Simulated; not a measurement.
## TiI2 under changes of volume

One of the cells (32.769 Å³/atom); the others are scaled copies at fixed shape and fractional positions:

```
CELL_PARAMETERS angstrom
3.86044 0.00000 0.00000
-1.93022 3.34324 0.00000
0.00000 0.00000 7.61704
ATOMIC_POSITIONS crystal
I 0.66667 0.33333 0.76851
I 0.33333 0.66667 0.23149
Ti 0.00000 0.00000 0.00000
```

The cell comes from a database or a generator and needn't be the stable form of this composition.

- Program: an electronic-structure code
- Functional: PBE
- Potentials or basis: built-in PAW
- Cutoff: 420 eV (not typed: the program's choice for these potentials)
- k mesh: 8 × 8 × 4
- Occupations: fermi-dirac, width 0.05 eV
- Spin: no spin polarisation

```csv
volume (Å³/atom),energy over the lowest point (meV/atom),pressure (GPa),largest force (eV/Å)
30.803,14.46,2.7,0.435
31.459,?,?,?
32.114,1.03,0.7,0.104
32.769,0.00,-0.1,0.042
33.425,2.23,-0.9,0.176
34.080,7.37,-1.5,0.299
34.736,15.10,-2.1,0.412
```

Problem. What does the run at 31.459 Å³/atom give?

Solution. Energy over the lowest point 5.70 meV/atom; pressure 1.7 GPa; largest force 0.262 eV/Å.

Worked out: A Birch-Murnaghan fit of order 3 (a polynomial in V^(-2/3)) to the other rows has its minimum at 32.64 Å³/atom with B0 = V·E''(V) = 40 GPa and B' = 4.7 at fixed shape and positions, which overstates the stiffness. It gives 5.69 meV/atom at 31.459 Å³/atom, against the run's 5.70, and -dE/dV = 1.6 GPa, against 1.7.

Energies are extrapolated to zero smearing.

Caveats: this functional lacks dispersion, which binds the layers, so the pressure and a relaxed spacing across them are unreliable.

Time and hardware: 7 timed runs behind this (PBE single point; inputs of 3 atoms) took 3 to 4.1 s of wall time each (median 3.3 s), on 2 threads of Arm Neoverse V1. Launch command: `dft run input.yaml --threads 2 --pin off --max-ram 5120MiB --backend cpu --events-out ev --progress --plain --runs-dir out`. The hosts were shared, so the times are rough. The program was a development build.
